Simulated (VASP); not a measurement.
# CuO (P1) in VASP: reference runs, part 2 of 2

VASP 6.6.1. Earlier steps stand in the parts before.

## 6. Equation of state, PBE, 9.83 Å³/atom

File INCAR:

```
  PREC = Accurate
  ENCUT = 520
  EDIFF = 1E-7
  ISMEAR = -1
  SIGMA = 0.05
  LREAL = F
  LASPH = T
  NELM = 60
  ALGO = Normal
  ISIF = 2
  LWAVE = F
  LCHARG = F
  GGA = PE
  NBANDS = 25
```

File KPOINTS:

```
regular mesh
0
Gamma
  10 10 5
```

File POSCAR:

```
CuO
1.0
    0.1883312728     -2.1577088141     -2.0294313103
   -2.0061679202      0.1055817978     -1.9466818354
    2.3672052547      2.2704977238     -4.3599828031
Cu O
2 2
Direct
    0.4562322400      0.5306856300      0.4854117400
    0.9742842800      0.9858673900      0.0243612000
    0.8016626700      0.7447211200      0.7392802400
    0.2678208100      0.2387258700      0.2509468100
```

Potentials or basis: VASP PAW PBE potentials, release 64 (Cu, O).

Started as:

```sh
$ cat potpaw_PBE.64/Cu/POTCAR potpaw_PBE.64/O/POTCAR > POTCAR
$ mpirun -np 1 vasp_std > vasp.out
```

Run time: 2 min. Hardware: 1 thread of Intel Xeon 6975P-C (Granite Rapids), shared host; peak memory 0.32 GiB.

It converged, with:

| Property | Result |
| --- | --- |
| Free energy | -18.6230 eV |
| Pressure | -0.1 GPa |
| Largest force | 1.814 eV/Å |
| Band gap on the k mesh | none (metal or under the smearing width) |

Caveat: the run has no spin polarisation; semilocal functionals often make such compounds metallic where correlation or magnetic order opens a gap, which also shifts bond lengths; forces of over 1 eV/Å show positions far from the minimum, so gaps and moduli don't describe the material at rest.

## 7. Equation of state, PBE, 10.23 Å³/atom

File INCAR:

```
SYSTEM = CuO
PREC = Accurate ; ENCUT = 520
EDIFF = 1E-7 ; ISMEAR = -1
SIGMA = 0.05 ; LREAL = .FALSE.
LASPH = .TRUE. ; NELM = 60
ALGO = Normal ; ISIF = 2
LWAVE = .FALSE. ; LCHARG = .FALSE.
GGA = PE ; NBANDS = 25
```

File KPOINTS:

```
Automatic mesh
0
G
  10 10 5
  0 0 0
```

File POSCAR:

```
CuO
1.0
    0.1908595110     -2.1866748050     -2.0566752500
   -2.0330995623      0.1069991723     -1.9728149112
    2.3989836139      2.3009778404     -4.4185130464
Cu O
2 2
Direct
    0.4562322400      0.5306856300      0.4854117400
    0.9742842800      0.9858673900      0.0243612000
    0.8016626700      0.7447211200      0.7392802400
    0.2678208100      0.2387258700      0.2509468100
```

Started as:

```sh
$ cat potpaw_PBE.64/Cu/POTCAR potpaw_PBE.64/O/POTCAR > POTCAR
$ mpirun -np 1 vasp_std > vasp.out
```

Run time: 2 min. Hardware: 1 thread of Intel Xeon 6975P-C (Granite Rapids), shared host; peak memory 0.32 GiB.

The run converged. Its results:

```yaml
Free_energy: -18.5929 eV
Pressure: -6.2 GPa
Largest_force: 1.576 eV/Å
Band_gap_on_the_k_mesh: none (metal or under the smearing width)
```

Caveat: the run has no spin polarisation; semilocal functionals often make such compounds metallic where correlation or magnetic order opens a gap, which also shifts bond lengths; forces of over 1 eV/Å show positions far from the minimum, so gaps and moduli don't describe the material at rest.

## 8. Equation of state, PBE, 10.43 Å³/atom

File INCAR:

```
SYSTEM = CuO
PREC = Accurate ; ENCUT = 520
EDIFF = 1E-7 ; ISMEAR = -1
SIGMA = 0.05 ; LREAL = .False.
LASPH = .True. ; NELM = 100
ALGO = Normal ; ISIF = 2
LWAVE = .False. ; LCHARG = .False.
GGA = PE ; NBANDS = 25
```

File KPOINTS:

```
regular mesh
0
Gamma
  10 10 5
  0 0 0
```

File POSCAR:

```
CuO
1.0
    0.1920988932     -2.2008743899     -2.0700306583
   -2.0463018774      0.1076939916     -1.9856257566
    2.4145618661      2.3159196736     -4.4472054935
Cu O
2 2
Direct
    0.4562322400      0.5306856300      0.4854117400
    0.9742842800      0.9858673900      0.0243612000
    0.8016626700      0.7447211200      0.7392802400
    0.2678208100      0.2387258700      0.2509468100
```

Started as:

```sh
$ cat potpaw_PBE.64/Cu/POTCAR potpaw_PBE.64/O/POTCAR > POTCAR
$ mpirun -np 1 vasp_std > vasp.out
```

Run time: 2 min. Hardware: 1 thread of Intel Xeon 6975P-C (Granite Rapids), shared host; peak memory 0.33 GiB.

Results (log left out):

```
Free energy            : -18.5566 eV
Pressure               : -8.7 GPa
Largest force          : 1.469 eV/Å
Band gap on the k mesh : none (metal or under the smearing width)
```

Caveat: the run has no spin polarisation; semilocal functionals often make such compounds metallic where correlation or magnetic order opens a gap, which also shifts bond lengths; forces of over 1 eV/Å show positions far from the minimum, so gaps and moduli don't describe the material at rest.

## 9. Equation of state, PBE, 10.63 Å³/atom

File INCAR:

```
SYSTEM = CuO
  ALGO = Normal
  EDIFF = 1E-7
  ENCUT = 520
  GGA = PE
  ISIF = 2
  ISMEAR = -1
  LASPH = .True.
  LCHARG = .False.
  LREAL = .False.
  LWAVE = .False.
  NBANDS = 25
  NELM = 80
  PREC = Accurate
  SIGMA = 0.05
```

File KPOINTS:

```
k-points
0
Gamma
  10 10 5
  0 0 0
```

File POSCAR:

```
CuO
1.0
    0.1933224861     -2.2148930761     -2.0832159224
   -2.0593359987      0.1083799591     -1.9982733954
    2.4299416557      2.3306711520     -4.4755324069
Cu O
2 2
Direct
    0.4562322400      0.5306856300      0.4854117400
    0.9742842800      0.9858673900      0.0243612000
    0.8016626700      0.7447211200      0.7392802400
    0.2678208100      0.2387258700      0.2509468100
```

Potentials or basis: VASP PAW PBE potentials, release 64 (Cu, O).

Started as:

```sh
$ cat potpaw_PBE.64/Cu/POTCAR potpaw_PBE.64/O/POTCAR > POTCAR
$ mpirun -np 1 vasp_std > vasp.out
```

OUTCAR:

```text
SYSTEM = CuO
   EDIFF = 1E-7
   ENCUT = 520
   GGA = PE
   ISIF = 2
   ISMEAR = -1
   LASPH = .True.
   LREAL = .False.
   NELM = 80
   PREC = Accurate

 Found    252 irreducible k-points:

 Following reciprocal coordinates:
            Coordinates               Weight
  0.000000  0.000000  0.000000      1.000000
  0.100000  0.000000  0.000000      2.000000
  0.200000  0.000000  0.000000      2.000000
  0.300000 -0.000000  0.000000      2.000000
  0.400000 -0.000000  0.000000      2.000000
  0.500000 -0.000000  0.000000      1.000000
   k-points           NKPTS =    252   k-points in BZ     NKDIM =    252   number of bands    NBANDS=     25
   number of dos      NEDOS =    301   number of ions     NIONS =      4
   total plane-waves  NPLWV =  24192
   dimension x,y,z NGX =    24 NGY =   24 NGZ =   42
   dimension x,y,z NGXF=    48 NGYF=   48 NGZF=   84
   ions per type =               2   2
   NGX,Y,Z   is equivalent  to a cutoff of  13.10, 13.89, 12.47 a.u.
   NGXF,Y,Z  is equivalent  to a cutoff of  26.19, 27.79, 24.93 a.u.
 SYSTEM =  CuO
   PREC   = accura    normal or accurate (medium, high low for compatibility)
   ISTART =      0    job   : 0-new  1-cont  2-samecut
   ICHARG =      2    charge: 1-file 2-atom 10-const
   ISPIN  =      1    spin polarized calculation?
   LNONCOLLINEAR =      F non collinear calculations
   LSORBIT =      F    spin-orbit coupling
   LASPH  =      T    aspherical Exc in radial PAW
   ENCUT  =  520.0 eV  38.22 Ry    6.18 a.u.   5.67  5.34 10.41*2*pi/ulx,y,z
   NELM   =     80;   NELMIN=  2; NELMDL= -5     # of ELM steps
   EDIFF  = 0.1E-06   stopping-criterion for ELM
   LREAL  =      F    real-space projection
   EDIFFG = 0.1E-05   stopping-criterion for IOM
   NSW    =      0    number of steps for IOM
   IBRION =     -1    ionic relax: 0-MD 1-quasi-New 2-CG
   NFREE  =      0    steps in history (QN), initial steepest desc. (CG)
   ISIF   =      2    stress and relaxation
   ISYM   =      2    0-nonsym 1-usesym 2-fastsym
   POTIM  = 0.5000    time-step for ionic-motion
   TEBEG  =    0.0;   TEEND  =   0.0 temperature during run
   PSTRESS=    0.0 pullay stress
   NELECT =      34.0000    total number of electrons
   NUPDOWN=      -1.0000    fix difference up-down
   EMIN   =  10.00;   EMAX   =-10.00  energy-range for DOS
   EFERMI =   0.00;   METHOD = LEGACY
   ISMEAR =    -1;   SIGMA  =   0.05  broadening in eV -4-tet -1-fermi 0-gaus
   EFERMI_NEDOS =   21; number of points for ismear=-14 and -15
   IALGO  =     38    algorithm
   IMIX   =      4    mixing-type and parameters
     AMIX     =   0.40;   BMIX     =  1.00
     AMIX_MAG =   1.60;   BMIX_MAG =  1.00
  volume/ion in A,a.u.               =      10.63        71.74
  Fermi-wavevector in a.u.,A,eV,Ry     =   1.519479  2.871399 31.413347  2.308816
  Thomas-Fermi vector in A             =   2.628459
   LORBIT       =      0    0 simple, 1 ext, 2 COOP (PROOUT), +10 PAW based schemes
   GGA     = PE    functional components
   LHFCALC =     F    Hartree Fock is set to
   AEXX    =    0.0000 exact exchange contribution
   IVDW    =     0    specifies the selected vdW correction
   LEPSILON=     F    determine dielectric tensor
   LRPA    =     F    only Hartree local field effects (RPA)
 non-spin polarized calculation
  energy-cutoff  :      520.00
  volume of cell :       42.52
 maximum number of plane-waves:      1158
   NGX = 11   NGY = 11   NGZ = 21

 number of electron      34.0000000 magnetization

 Free energy of the ion-electron system (eV)
  ---------------------------------------------------
  ext. energy  EPLUGINS =         0.00000000
  ---------------------------------------------------
  free energy    TOTEN  =       -18.50826515 eV

  energy without entropy =      -18.47589353  energy(sigma->0) =      -18.49207934

 E-fermi :   4.6739     XC(G=0): -11.7585

 val. band max:        4.6728855190   @ k =  -0.3000   0.2000   0.4000
 cond. band min:       4.6740552000   @ k =   0.5000  -0.3000   0.2000
 fundamental gap:      0.0011696810
 Fermi energy:         4.6738563684

 k-point     1 :       0.0000    0.0000    0.0000
  band No.  band energies     occupation
      1     -14.1738      2.00000
      2     -12.8231      2.00000
      3      -2.0063      2.00000
      4       0.3254      2.00000
      5       0.7081      2.00000
      6       1.7696      2.00000
[... 17 lines left out ...]
     24      20.8174      0.00000
     25      21.5771      0.00000

 k-point     2 :       0.1000    0.0000    0.0000
  band No.  band energies     occupation
      1     -14.1136      2.00000
      2     -12.7945      2.00000
      3      -1.8711      2.00000
      4       0.2348      2.00000
      5       0.6961      2.00000
      6       1.4260      2.00000
[... 17 lines left out ...]
     24      20.3975      0.00000
     25      21.2925      0.00000

 k-point     3 :       0.2000    0.0000    0.0000
  band No.  band energies     occupation
      1     -13.9519      2.00000
      2     -12.7159      2.00000
      3      -1.5132      2.00000
      4      -0.1647      2.00000
      5       0.6894      2.00000
      6       0.8044      2.00000
[... 17 lines left out ...]
     24      20.3421      0.00000
     25      20.6324      0.00000

 k-point     4 :       0.3000   -0.0000    0.0000
  band No.  band energies     occupation
      1     -13.7441      2.00000
      2     -12.6103      2.00000
      3      -1.1877      2.00000
      4      -0.6546      2.00000
      5       0.3188      2.00000
      6       0.6849      2.00000
[... 17 lines left out ...]
     24      18.7458      0.00000
     25      20.8281      0.00000

 k-point     5 :       0.4000   -0.0000    0.0000
  band No.  band energies     occupation
      1     -13.5693      2.00000
      2     -12.5169      2.00000
      3      -1.4673      2.00000
      4      -0.4666      2.00000
      5      -0.0713      2.00000
      6       0.5667      2.00000
[... 17 lines left out ...]
     24      17.4897      0.00000
     25      20.9270      0.00000

 k-point     6 :       0.5000   -0.0000    0.0000
  band No.  band energies     occupation
      1     -13.5010      2.00000
      2     -12.4791      2.00000
      3      -1.6303      2.00000
      4      -0.3965      2.00000
      5      -0.1453      2.00000
      6       0.4548      2.00000
[... 17 lines left out ...]
     24      16.5283      0.00000
     25      20.8488      0.00000

 [... further k-points ...]
[... 5 lines left out ...]
  --------------------------------------------------------------------------------------
  -------------------------------------------------------------------------------------
  Total       -3.0086113     -2.6342389     -3.0981813      0.3477606      0.5579919      1.9815950
  in kB     -113.3593149    -99.2536048   -116.7341568     13.1030212     21.0241769     74.6630997
  external PRESSURE =    -109.7823588 kB  Pullay stress =       0.0000000 kB

 VOLUME and BASIS-vectors are now :
 -----------------------------------------------------------------------------
  energy-cutoff  :      520.00
  volume of cell :       42.52
      direct lattice vectors                 reciprocal lattice vectors
     0.193322486 -2.214893076 -2.083215922     0.098118731 -0.330937531 -0.119066005
    -2.059335999  0.108379959 -1.998273395    -0.347300707  0.098697528 -0.137165574
     2.429941656  2.330671152 -4.475532407     0.109394641  0.109973439 -0.106772880

 POSITION                                       TOTAL-FORCE (eV/Angst)
 -----------------------------------------------------------------------------------
      0.17486      0.17835     -4.18336         0.897125      0.126201     -1.027216
     -1.78268     -1.99431     -4.10871        -0.672211     -0.837709      0.522760
      0.41776      0.02813     -6.46687         0.077947      0.395550     -0.004053
      0.16995      0.01755     -2.15809        -0.302860      0.315957      0.508509
 -----------------------------------------------------------------------------------
    total drift:                                0.000138     -0.000068      0.000582

  FREE ENERGIE OF THE ION-ELECTRON SYSTEM (eV)
  ---------------------------------------------------
  free  energy   TOTEN  =       -18.5082651498 eV

  energy  without entropy=      -18.4758935285  energy(sigma->0) =      -18.49207934
```

OSZICAR:

```text
N       E                     dE             d eps       ncg     rms          rms(c)
DAV:   1     0.295940855671E+03    0.29594E+03   -0.16220E+04 13264   0.214E+03
DAV:   2     0.122802701467E+02   -0.28366E+03   -0.26273E+03 13007   0.396E+02
DAV:   3    -0.231805684677E+02   -0.35461E+02   -0.33324E+02 15317   0.153E+02
DAV:   4    -0.244844041267E+02   -0.13038E+01   -0.12925E+01 15589   0.317E+01
DAV:   5    -0.245070221637E+02   -0.22618E-01   -0.22604E-01 16098   0.371E+00    0.165E+01
DAV:   6    -0.231522030562E+02    0.13548E+01   -0.37502E+01 17705   0.144E+02    0.165E+01
DAV:   7    -0.190903626880E+02    0.40618E+01   -0.17789E+01 16839   0.110E+02    0.641E+00
DAV:   8    -0.186359008541E+02    0.45446E+00   -0.20196E+00 19949   0.183E+01    0.314E+00
DAV:   9    -0.186211339514E+02    0.14767E-01   -0.30399E-01 19559   0.196E+01    0.298E+00
DAV:  10    -0.185246008361E+02    0.96533E-01   -0.13980E-01 22063   0.146E+01    0.123E+00
DAV:  11    -0.185183826304E+02    0.62182E-02   -0.97921E-02 17820   0.827E+00    0.805E-01
DAV:  12    -0.185104502595E+02    0.79324E-02   -0.35763E-02 19540   0.596E+00    0.404E-01
DAV:  13    -0.185082239322E+02    0.22263E-02   -0.66288E-03 20168   0.196E+00    0.809E-02
DAV:  14    -0.185082820118E+02   -0.58080E-04   -0.79616E-04 19747   0.394E-01    0.460E-02
DAV:  15    -0.185082726682E+02    0.93436E-05   -0.72052E-05 16599   0.743E-02    0.301E-02
DAV:  16    -0.185082658118E+02    0.68564E-05   -0.12058E-05 20464   0.554E-02    0.110E-02
DAV:  17    -0.185082651110E+02    0.70078E-06   -0.59647E-06 20151   0.498E-02    0.894E-04
DAV:  18    -0.185082651498E+02   -0.38790E-07   -0.62924E-07 13202   0.682E-03
   1 F= -.18508265E+02 E0= -.18492079E+02  d E =-.323716E-01
```

stdout:

```text
POSCAR found type information on POSCAR CuO
 POSCAR found :  2 types and       4 ions
 scaLAPACK will be used
 LDA part: xc-table for (Slater+PW92), standard interpolation
 POSCAR, INCAR and KPOINTS ok, starting setup
 FFT: planning ... GRIDC
 FFT: planning ... GRID_SOFT
 FFT: planning ... GRID
 WAVECAR not read
 entering main loop
```

Wall time 2 min (1 thread of Intel Xeon 6975P-C (Granite Rapids), shared host); peak memory 0.33 GiB.

Results:

```yaml
Free_energy: -18.5083 eV
Pressure: -11.0 GPa
Largest_force: 1.370 eV/Å
Band_gap_on_the_k_mesh: none (metal or under the smearing width)
```

Caveat: the run has no spin polarisation; semilocal functionals often make such compounds metallic where correlation or magnetic order opens a gap, which also shifts bond lengths; forces of over 1 eV/Å show positions far from the minimum, so gaps and moduli don't describe the material at rest.

## 10. Equation of state, PBE

Potentials or basis: VASP PAW PBE potentials, release 64 (Cu, O).

This step only gathers the single runs of the series.

Results:

| Quantity | Value |
| --- | --- |
| Equilibrium volume | 9.84 Å³/atom |
| Bulk modulus at fixed shape and positions | 167 GPa |
| Pressure derivative of the bulk modulus | 4.8 |

Energy against volume, from the lowest point:
```csv
volume (Å³/atom),energy (meV/atom)
9.427,9.69
9.628,2.44
9.828,0.00
10.029,1.87
10.229,7.54
10.430,16.61
10.631,28.69
```

Caveat: the cell was scaled at fixed shape and fractional positions, which overstates the stiffness of a crystal with free parameters, most of all of layers and chains; the run has no spin polarisation.

## 11. The runs side by side

```csv
task,cell,gap on the mesh (eV),pressure (GPa),largest force (eV/Å)
single point,"all atoms moved at random, sigma 0.1 Å a component, cell strained at random, sigma 0.1",none,-3.3,1.69
single point,"all atoms moved at random, sigma 0.1 Å a component, cell strained at random, sigma 0.1; atoms moved at random, drawn with an rms of 0.05 Å",none,-3.4,1.58
equation of state,as given,-,-,-
```

Alike in all rows: level PBE; potentials or basis VASP PAW PBE potentials, release 64 (Cu, O); no spin polarisation; k mesh 10 × 10 × 5; cutoff (eV) 520; smearing fermi-dirac 0.05 eV.

Caveats: the run has no spin polarisation; semilocal functionals often make such compounds metallic where correlation or magnetic order opens a gap, which also shifts bond lengths (some runs); forces of over 1 eV/Å show positions far from the minimum, so gaps and moduli don't describe the material at rest (some runs); the cell was scaled at fixed shape and fractional positions, which overstates the stiffness of a crystal with free parameters, most of all of layers and chains (some runs).

Total energies depend on the potentials used, so only differences within one code and one set of settings carry meaning.
